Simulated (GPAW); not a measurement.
# B2W (P6/mmm) in GPAW: single point with PBE

Aim: the single point of B2W with PBE.

Program: GPAW 26.7.0. These are calculated values, not measurements. Logs are shortened: lines on timing, memory, paths and dates and some standing lists are left out, and cuts for length are marked. The log counts tension as positive stress, the text compression.

## (1) Starting point

The structure is hexagonal, space group P6/mmm (No. 191). Conventional cell: a = 3.020 Å, b = 3.020 Å, c = 3.050 Å, α = 90.00°, β = 90.00°, γ = 120.00°. Around W (site symmetry 6/mmm) lie 12 B at 2.32 Å. Around B (site symmetry -6m2) lie 3 B at 1.74 Å.

## (2) Single point, PBE

run.py

```python
from ase.io import read
from gpaw import PW
from gpaw.dft import DFT

atoms = read('B2W.xyz')

dft = DFT(atoms,
          mode=PW(800),
          xc='PBE',
          kpts={'size': (10, 10, 9), 'gamma': True},
          occupations={'name': 'fermi-dirac', 'width': 0.05},
          nbands=21,
          convergence={'density': 1e-05, 'energy': 1e-05},
          maxiter=150,
          txt='gpaw.txt')
print(f'Energy: {dft.calculate_energy():.6f} eV')
print('Forces (eV/A):')
print(dft.calculate_forces().round(4))
print('Stress (eV/A^3):', dft.calculate_stress().round(6))
dft.write_gpw_file('gs.gpw')
```

B2W.xyz

```xyz
3
Lattice="3.0200000000 0.0000000000 0.0000000000 -1.5100000000 2.6153967194 0.0000000000 0.0000000000 0.0000000000 3.0500000000" Properties=species:S:1:pos:R:3 pbc="T T T"
W      0.0000000000      0.0000000000      0.0000000000
B      1.5100000002      0.8717989064      1.5250000000
B     -0.0000000002      1.7435978130      1.5250000000
```

Potentials or basis: GPAW PAW data sets (gpaw-data 1.2.1), pw.

Run with:

```bash
> OMP_NUM_THREADS=1 python run.py
```

gpaw.txt:

```text
Diagonalizing LCAO Hamiltonian
Converting LCAO to pw mode

         B
            B

       W

Atoms  # Å, Bohr magnetons
|   | symbol |         x |        y |        z |    initial magnetic moments |
|---|--------|-----------|----------|----------|-----------------------------|
| 0 |      W |  0.000000 | 0.000000 | 0.000000 | ( 0.0000,  0.0000,  0.0000) |
| 1 |      B |  1.510000 | 0.871799 | 1.525000 | ( 0.0000,  0.0000,  0.0000) |
| 2 |      B | -0.000000 | 1.743598 | 1.525000 | ( 0.0000,  0.0000,  0.0000) |

Unit cell  # Å
| periodic |         x |        y |        z |  lengths |     angles |
|----------|-----------|----------|----------|----------|------------|
|      yes |  3.020000 | 0.000000 | 0.000000 | 3.020000 |  90.000000 |
|      yes | -1.510000 | 2.615397 | 0.000000 | 3.020000 |  90.000000 |
|      yes |  0.000000 | 0.000000 | 3.050000 | 3.050000 | 120.000000 |

Number of symmetries: 24
Symmetry operations  # r_c * U_cc + t_c -> r_c
|    | kind |            matrix            |
|----|------|------------------------------|
|  0 |  σ   |  1, 1, 0,  0,-1, 0,  0, 0, 1 |
|  1 |  C2  |  1, 1, 0,  0,-1, 0,  0, 0,-1 |
|  2 |  C6  |  1, 1, 0, -1, 0, 0,  0, 0, 1 |
|  3 |  S6  |  1, 1, 0, -1, 0, 0,  0, 0,-1 |
|  4 |  E   |  1, 0, 0,  0, 1, 0,  0, 0, 1 |
|  5 |  σ   |  1, 0, 0,  0, 1, 0,  0, 0,-1 |
|  6 |  σ   |  1, 0, 0, -1,-1, 0,  0, 0, 1 |
|  7 |  C2  |  1, 0, 0, -1,-1, 0,  0, 0,-1 |
|  8 |  σ   |  0, 1, 0,  1, 0, 0,  0, 0, 1 |
|  9 |  C2  |  0, 1, 0,  1, 0, 0,  0, 0,-1 |
| 10 |  C3  |  0, 1, 0, -1,-1, 0,  0, 0, 1 |
| 11 |  S3  |  0, 1, 0, -1,-1, 0,  0, 0,-1 |
| 12 |  C6  |  0,-1, 0,  1, 1, 0,  0, 0, 1 |
| 13 |  S6  |  0,-1, 0,  1, 1, 0,  0, 0,-1 |
| 14 |  σ   |  0,-1, 0, -1, 0, 0,  0, 0, 1 |
| 15 |  C2  |  0,-1, 0, -1, 0, 0,  0, 0,-1 |
| 16 |  σ   | -1, 0, 0,  1, 1, 0,  0, 0, 1 |
| 17 |  C2  | -1, 0, 0,  1, 1, 0,  0, 0,-1 |
| 18 |  C2  | -1, 0, 0,  0,-1, 0,  0, 0, 1 |
| 19 |  i   | -1, 0, 0,  0,-1, 0,  0, 0,-1 |
| 20 |  C3  | -1,-1, 0,  1, 0, 0,  0, 0, 1 |
| 21 |  S3  | -1,-1, 0,  1, 0, 0,  0, 0,-1 |
| 22 |  σ   | -1,-1, 0,  0, 1, 0,  0, 0, 1 |
| 23 |  C2  | -1,-1, 0,  0, 1, 0,  0, 0,-1 |

BZ-sampling:
  Number of BZ points: 900
  Number of IBZ points: 70

  Monkhorst-Pack size: [10, 10, 9]
  Monkhorst-Pack shift: [0.05, 0.05, 0.0]

K-points  # in reciprocal-cell coordinates
|     |                                coordinates |     weight |
|-----|--------------------------------------------|------------|
|   0 | (  0.00000000,   0.00000000,   0.00000000) | 0.00111111 |
|   1 | (  0.00000000,   0.00000000,   0.11111111) | 0.00222222 |
|   2 | (  0.00000000,   0.00000000,   0.22222222) | 0.00222222 |
|   3 | (  0.00000000,   0.00000000,   0.33333333) | 0.00222222 |
|   4 | (  0.00000000,   0.00000000,   0.44444444) | 0.00222222 |
|   5 | (  0.10000000,   0.00000000,   0.00000000) | 0.00666667 |
|   6 | (  0.10000000,   0.00000000,   0.11111111) | 0.01333333 |
|   7 | (  0.10000000,   0.00000000,   0.22222222) | 0.01333333 |
|   8 | (  0.10000000,   0.00000000,   0.33333333) | 0.01333333 |
|   9 | (  0.10000000,   0.00000000,   0.44444444) | 0.01333333 |
| ... |                                            |            |
|  69 | (  0.50000000,   0.50000000,   0.44444444) | 0.00666667 |

Plane wave coefficients: 1250
Cutoff: 800.0 eV

Spin-components: 1 (collinear spins)
Bands:           21
Projectors:      16
Spin-degeneracy: 2
Datatype:        complex128

Density:
  Valence electrons: 20.0
  Components: 1
  Grid points: [20 20 20]
  Charge: 0.0  # |e|

Potential:
  Grid points: [20 20 20]

species:
  W:
    name:    Tungsten
    Z:       74.0
    valence: 14
    core:    60
    charge:  0.0  # [|e|]
    compensation charges:
      type: gauss
      rc: 0.40  # [Å]
      lmax: 2
    cutoffs:
      filter: 2.36  # [Å]
      core: 3.02  # [Å]
    projectors
    | kind |    occ | energy [eV] | rcut [Å] |
    |------|--------|-------------|----------|
    |   5s |  2.000 |     -78.830 |    1.344 |
    |   6s |  2.000 |      -5.697 |    1.344 |
    |   5p |  6.000 |     -43.233 |    1.355 |
    |   6p |  0.000 |      -1.367 |    1.355 |
    |   5d |  4.000 |      -4.494 |    1.228 |
    |    d |        |      22.717 |    1.228 |

    Using partial waves for W as LCAO basis

  B:
    name:    Boron
    Z:       5.0
    valence: 3
    core:    2
    charge:  0.0  # [|e|]
    compensation charges:
      type: gauss
      rc: 0.20  # [Å]
      lmax: 2
    cutoffs:
      filter: 1.14  # [Å]
      core: 1.38  # [Å]
    projectors
    | kind |    occ | energy [eV] | rcut [Å] |
    |------|--------|-------------|----------|
    |   2s |  2.000 |      -9.443 |    0.635 |
    |   2p |  1.000 |      -3.606 |    0.635 |
    |    s |        |      17.768 |    0.635 |
    |    p |        |      23.605 |    0.635 |
    |    d |        |       0.000 |    0.635 |

    Using partial waves for B as LCAO basis

Reference energy: -440110.650790  # eV

eigensolver:
  PPCG
  Converge bands: occupied
  niter=2

density mixing:
  MSR1-Mixer
  Pratt-step length: 0.05
  Maximum mixing coefficient: 0.75
  Old densities: 10
  SVD Regularization: 0.005
  Good broyden scale: 1.0
  Trust region scale: 1.0
  Backstep threshold: 4.0
  History deletion threshold: 6.0
  Fourier metric: weight=20.0, sigma=0.015

occupation numbers:
  Fermi-Dirac:
    width: 0.0500  # eV

poisson solver:
  ecut: 6400.0  # eV

xc functional:
  name: PBE with 2 nearest neighbor stencil

convergence criteria:
- Maximum integral of absolute [dens]ity change: 1e-05 electrons / valence electron
- Maximum [total energy] change in last 3 cyles: 1e-05 eV / valence electron
- Maximum integral of absolute [eigenst]ate change: 4e-08 eV^2 / valence electron
maximum number of iterations: 150

SCF iterations
|iter     | |      energy | eigst |  dens |
|---------|-|-------------|-------|-------|
|iter:   1| |  -26.572593 | +0.21 |       |
|iter:   2| |  -26.076978 | -2.43 | -0.94 |
|iter:   3| |  -24.890332 | -1.47 | -1.01 |
|iter:   4| |  -24.907124 | -3.46 | -1.84 |
|iter:   5| |  -24.919022 | -3.64 | -2.10 |
|iter:   6| |  -24.919226 | -5.45 | -3.06 |
|iter:   7| |  -24.919250 | -6.38 | -3.57 |
|iter:   8| |  -24.919250c| -8.19c| -4.46 |
|iter:   9| |  -24.919250c| -8.30c| -5.00c|
SCF steps: 9
Energy contributions relative to reference atoms: (reference = -440110.650790)

Energy contributions:
  Kinetic:          40.908962
  Coulomb:         -34.025371
  Zero:              0.003324
  External:          0.000000
  Xc:              -31.801438
  Entropy:          -0.009452
  Spinorbit:         0.000000
  ----------------------------
  Free energy:     -24.923976
  Extrapolated:    -24.919250

Forces  # eV/Ang
|        x |        y |       z |
|----------|----------|---------|
| -0.00000 | -0.00000 | 0.00000 |  # W    0
| -0.00000 | -0.00000 | 0.00000 |  # B    1
| -0.00000 |  0.00000 | 0.00000 |  # B    2

Stress tensor  # eV/Ang^3
|         x |         y |         z |
|-----------|-----------|-----------|
| -0.198643 |  0.000000 |  0.000000 |
| -0.000000 | -0.198643 |  0.000000 |
|  0.000000 |  0.000000 | -0.302505 |

Writing to gs.gpw (mode='')

  __  _  _
 | _ |_)|_||  |
 |__||  | ||/\| - 26.7.0

Input parameters:
  mode=PW(ecut=800.0),
  convergence={'density': 1e-05, 'energy': 1e-05},
  kpts=MonkhorstPack(size=(10, 10, 9), gamma=True),
  maxiter=150,
  nbands=21,
  occupations=Occupations(name='fermi-dirac', width=0.05),
  xc=XC(name='PBE')
# Writing to gs.gpw (mode='')
```

stdout:

```text
Energy: -24.919250 eV
Forces (eV/A):
[[-0. -0.  0.]
 [-0. -0.  0.]
 [-0.  0.  0.]]
Stress (eV/A^3): [-0.198643 -0.198643 -0.302505  0.        0.        0.      ]
```

Wall time 27 s (1 thread of Arm Neoverse V1, shared host); peak memory 0.18 GiB.

What came out:

- Free energy: -24.9240 eV
- Pressure: 37.4 GPa
- Band gap on the k mesh: none (metal or under the smearing width)

Caveat: the pressure on the cell as given is tens of GPa. The run has no spin-orbit coupling, so splittings on W are missing.
